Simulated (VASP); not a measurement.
Crystal: MnPt.

```xyz
2
Lattice="2.8300 0.0000 0.0000 0.0000 2.8300 0.0000 0.0000 0.0000 3.6600" Properties=species:S:1:pos:R:3 pbc="T T T"
Pt    1.4150    1.4150    1.8300
Mn    0.0000    0.0000    0.0000
```

| Item | Value |
| --- | --- |
| Program | VASP 6.6.1 |
| Task | single point |
| Functional | PBE |
| Potentials or basis | VASP PAW PBE potentials, release 64 (Pt, Mn_pv) |
| Cutoff | 520 eV |
| k mesh | 9 × 9 × 7 |
| Occupations | fermi-dirac, width 0.05 eV |
| Spin | collinear spin, ferromagnetic start |
| Starting moments | [0.0, 4.0] μB |

On this cell: pressure 4.3 GPa; largest force under 0.003 eV/Å; net moment 4.17 μB per cell; site moments Pt +0.30; Mn +3.73 μB; band gap on the k mesh none (metal or under the smearing width).

The same run follows on a disturbed copy (atoms moved at random, drawn with an rms of 0.05 Å):

```
CELL_PARAMETERS angstrom
2.83000 0.00000 0.00000
0.00000 2.83000 0.00000
0.00000 0.00000 3.66000
ATOMIC_POSITIONS crystal
Pt 0.51022 0.50719 0.50277
Mn 0.00312 0.00425 0.99093
```

Task: What does the disturbed cell give?

Result: The energy (extrapolated to zero smearing) moves by +4.1 meV/atom; pressure 4.5 GPa; largest force 0.350 eV/Å; net moment 4.17 μB per cell; site moments Pt +0.30; Mn +3.73 μB; band gap on the k mesh none (metal or under the smearing width).

Forces in eV/Å, atoms in the order of the input:
```
Pt  -0.088 -0.036 -0.337
Mn   0.088  0.036  0.337
```

Stress tensor (GPa, compression positive):
```
6.06 0.01 0.10
0.01 6.07 0.04
0.10 0.04 1.45
```

Timing: of two timed runs behind this (PBE single point; inputs of 2 atoms), the shorter took 1.8 min of wall time and the longer 8 min, on one MPI rank of Intel Xeon Platinum 8375C (Ice Lake). Launch command: `mpirun -np 1 vasp_std > vasp.out`. The hosts were shared with other jobs, which can slow a run.
